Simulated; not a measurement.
# MoW: a listed cell, distorted in several ways

A set of self-consistent runs on MoW under random distortions, further strains and shifts, to map its energy surface near the listed cell.

Computed with an electronic-structure code (DFT PBEsol, scalar-relativistic, plane waves, PAW, unless a step's input says otherwise).

### Step 1. Starting point

It takes space group Cmmm (No. 65, orthorhombic). Conventional cell: a = 3.159 Å, b = 4.469 Å, c = 4.487 Å, α = 90.00°, β = 90.00°, γ = 90.00°. Around Mo (site symmetry mmm) lie 4 Mo at 2.74 Å and 4 W at 2.74 Å. W (site symmetry mmm) is surrounded by 4 W at 2.74 Å and 4 Mo at 2.74 Å.

Structure file:

```
Mo W
1.0
     1.57928   -2.23430    0.00000
     1.57928    2.23430    0.00000
     0.00000    0.00000    4.48659
Mo W
1 1
Direct
  0.00000 0.00000 0.00000
  0.50000 0.50000 0.50000
```

The structure comes from the Materials Project (structure only).

### Step 2. Random moves and strain, cell strained

The change: strain xx, yy, zz, yz, xz, xy = -3.3, -3.9, -3.5, -0.5, -0.4, -0.1 %; atoms moved by 0.03 Å root mean square, at most 0.03 Å.

input.yaml

```yaml
crystal:
  lattice:
    - [1.5293275321, -2.1494039331, 0.0054544936]
    - [1.5237417836, 2.1454557263, -0.0168885003]
    - [-0.0162414704, -0.0224329702, 4.3276340132]
  atoms:
    - { symbol: Mo, position: [-0.0025939151, 0.0079507774, 0.0036843093] }
    - { symbol: W, position: [0.5025939151, 0.4920492226, 0.4963156907] }
basis:
  ecutwfc: 420
kpoints:
  mp_grid: { grid: [14, 14, 8] }
hamiltonian:
  xc: pbesol
scf:
  occupations: { method: gaussian, width: 0.1 }
output:
  forces: true
  stress: true
  eigenvalues: true
```

The run is started by

```sh
$ dft run input.yaml --threads 1 --pin off --max-ram 1331MiB --backend cpu --events-out ev --progress --plain --runs-dir out
```

### Step 3. A distortion of lower symmetry

input.yaml

```yaml
crystal:
  lattice:
    - [1.5586730608, -2.457639957, -0.0236388875]
    - [1.5586730608, 2.457639957, 0.0236388875]
    - [0.0, 0.0474681649, 4.6344721796]
  atoms:
    - { symbol: Mo, position: [0.0, 0.0, 0.0] }
    - { symbol: W, position: [0.5, 0.5, 0.5] }
basis:
  ecutwfc: 420
kpoints:
  mp_grid: { grid: [16, 16, 10] }
hamiltonian:
  xc: pbesol
scf:
  occupations: { method: gaussian, width: 0.1 }
output:
  forces: true
  stress: true
  eigenvalues: true
```

### Step 4. A distortion of lower symmetry

Changes to input.yaml since step 3:

```diff
@@ -2,5 +2,5 @@
   lattice:
-    - [1.5586730608, -2.457639957, -0.0236388875]
-    - [1.5586730608, 2.457639957, 0.0236388875]
-    - [0.0, 0.0474681649, 4.6344721796]
+    - [1.6134899633, -2.3251236602, 0.0010948067]
+    - [1.6134899633, 2.3251236602, -0.0010948067]
+    - [0.0, -0.0021984311, 4.6331710673]
   atoms:
```

**Question.** What will these runs give? Wanted: for each run, case; energy; pressure; largest force.

The runs gave:

```
step                                    case  energy (meV/atom)  pressure (GPa)  largest force (eV/Å)  gap on the mesh (eV)
   2  random moves and strain, cell strained               +0.0            33.1                  0.80                  0.00
   3          a distortion of lower symmetry            +168.9*           -29.2                  0.00                  0.00
   4          a distortion of lower symmetry             +32.5*           -26.9                  0.00                  0.00
```

Energies are counted from step 2, with the smearing taken to zero; a star marks another k mesh, which can shift energies by itself, so starred rows don't rank against the others. A gap of 0.00 means none on the mesh at this level.

What this shows: Among the distorted cells of the listed formula and level the largest force, 0.80 eV/Å, comes in step 2, shared by 2 atoms. The distorted cells of the listed formula and level show no gap on the mesh. The runs treat W without spin-orbit coupling.

Time and hardware: 3 timed runs behind this (PBEsol single point; inputs of 2 atoms) needed 80 s to 2 min of wall time each, on one thread (processor not recorded). The program was a development build.
